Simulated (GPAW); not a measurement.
The system is TiTe2.

```
Te Ti
1.0
     3.77700    0.00000    0.00000
    -1.88850    3.27098    0.00000
     0.00000    0.00000    6.49800
Te Ti
2 1
Direct
  0.33333 0.66667 0.73720
  0.66667 0.33333 0.26280
  0.00000 0.00000 0.00000
```

```yaml
Program: GPAW 26.7.0
Task: relaxation of cell and atoms
Functional: OLYP
Potentials_or_basis: PAW data sets generated in the run's folder for this functional
Cutoff: 600 eV
Basis: pw
k_mesh: 6 × 6 × 3
Occupations: fermi-dirac, width 0.05 eV
Spin: no spin polarisation
```

At the start: pressure 1.2 GPa; volume 26.76 Å³/atom.

**Question.** How do energy, volume and symmetry change on relaxing?

**Answer.** Over 13 steps the energy falls by 99.6 meV/atom and the volume is 38.20 Å³/atom (+42.7 %); space group P-3m1 (No. 164, to 0.05 Å).

Step by step:
```csv
step,energy change (eV),largest force (eV/Å),pressure (GPa),volume (Å³)
1,0.0000,0.2391,1.18,80.28
2,-0.0036,0.2333,1.13,80.51
3,-0.0791,0.0578,-0.07,88.61
4,-0.0911,0.0020,-0.30,91.54
5,-0.1031,0.0506,-0.45,94.46
6,-0.1268,0.1438,-0.61,99.56
7,-0.1608,0.2206,-0.61,104.31
8,-0.2256,0.2540,-0.37,109.33
9,-0.2877,0.1248,-0.02,111.93
10,-0.2968,0.0040,0.11,112.88
11,-0.2973,0.0129,0.10,113.24
12,-0.2982,0.0163,0.06,113.99
13,-0.2988,0.0106,0.03,114.59
```

Final structure:
```
Te Ti
1.0
     3.80507    0.00000    0.00000
    -1.90253    3.29529    0.00000
     0.00000    0.00000    9.13924
Te Ti
2 1
Cartesian
  0.0000 2.1969 7.4303
  1.9025 1.0984 1.7090
  0.0000 0.0000 0.0000
```

Caveat: the real-space grid changes only in steps as the cell moves; the volume moved by over 15 % at a fixed basis, so the end points are rough; this functional lacks dispersion, which binds the layers, so the pressure and a relaxed spacing across them are unreliable, and here the layers came unbound; the volume moved by +43 % from the deposited cell, more than functionals usually miss.

Timing: the OLYP cell relaxation behind this (3 atoms in its input) took 8.1 min (wall time) on one thread of Arm Neoverse V1. The host was shared with other jobs, which can slow a run.
